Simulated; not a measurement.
The system is GdP.

```
Gd P
1.0
     0.00000    2.86994    2.86994
     2.86994    0.00000    2.86994
     2.86994    2.86994    0.00000
Gd P
1 1
Direct
  0.00000 0.00000 0.00000
  0.50000 0.50000 0.50000
```

The cell comes from a database or a generator and needn't be the stable form of this composition.

Program: an electronic-structure code. Alike in all runs: task single point; level PBE; potentials or basis built-in PAW; cell as given; k mesh 7 × 7 × 7; cutoff (eV) 420; smearing fermi-dirac 0.05 eV.

Problem. Order these runs on this cell by their pressure, lowest first.
A. spin collinear, ferromagnetic start; fixed moment (μB) 10.5
B. spin collinear, ferromagnetic start; fixed moment (μB) 14.0
C. spin collinear, ferromagnetic start; fixed moment (μB) 8.8
D. spin collinear, program default start; fixed moment (μB) 0.0
E. spin collinear, ferromagnetic start; fixed moment (μB) 5.2

Solution. D (-1.8 GPa), E (-0.2 GPa), C (2.1 GPa), A (8.6 GPa), B (27.1 GPa).

Caveats: the total moment is fixed, so each spin has its own Fermi level; the thresholds are loose for stress; a cell with one magnetic atom can't hold antiferromagnetic order, which such compounds often take (some runs).

Cost: 5 timed runs behind this (PBE single point; inputs of 2 atoms) took 1.9 to 2.5 s of wall time each (median 2.4 s), on 2 threads of Intel Xeon Platinum 8259CL (Skylake/Cascade Lake). The hosts were shared with other jobs. The program was a development build.
